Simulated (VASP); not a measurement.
Wanted: the native input for a VASP 6.6.1 run.

| Item | Value |
| --- | --- |
| Task | single point |
| Functional | PBE |
| Potentials or basis | VASP PAW PBE potentials, release 64 (Hf_pv, Te) |
| Cutoff | 520 eV |
| k mesh | 6 × 6 × 4 |
| Occupations | gaussian, width 0.1 eV |
| Spin | no spin polarisation |
| Dipole correction | no |
| Further INCAR settings | ALGO = Normal; EDIFF = 1e-06; NBANDS = 18 |

The structure of HfTe2 lies in POSCAR:

```
HfTe2
1.0
    3.9924001700      0.0000000000      0.0000000000
   -1.9962000800      3.4575200100      0.0000000000
    0.0000000000      0.0000000000      7.0323629400
Hf Te
1 2
Direct
    0.0000000000      0.0000000000      0.0000000000
    0.3333333400      0.6666666900      0.2473006500
    0.6666666900      0.3333333400      0.7526993800
```

The cell is a database's computed one.

One way to write it, as run:

INCAR

```
SYSTEM = HfTe2
  ALGO = Normal
  EDIFF = 1E-6
  ENCUT = 520
  GGA = PE
  ISIF = 2
  ISMEAR = 0
  LASPH = .True.
  LCHARG = .True.
  LELF = .True.
  LREAL = .False.
  LVHAR = .True.
  LWAVE = .False.
  NBANDS = 18
  NELM = 100
  PREC = Accurate
  SIGMA = 0.1
```

KPOINTS

```
k-points
0
Gamma
  6 6 4
  0 0 0
```

Potentials or basis: VASP PAW PBE potentials, release 64 (Hf_pv, Te).

Launch:

```bash
$ cat potpaw_PBE.64/Hf_pv/POTCAR potpaw_PBE.64/Te/POTCAR > POTCAR
$ mpirun -np 1 vasp_std > vasp.out
```

Results of the run:

```
Pressure               : 0.4 GPa
Largest force          : 0.219 eV/Å
Band gap on the k mesh : none (metal or under the smearing width)
```

Caveat: this functional lacks dispersion, which binds the layers, so the pressure and a relaxed spacing across them are unreliable.

It took 37 s on 1 thread of Intel(R) Xeon(R) Platinum 8559C (Emerald Rapids), with other jobs on the host, peak memory 0.22 GiB.
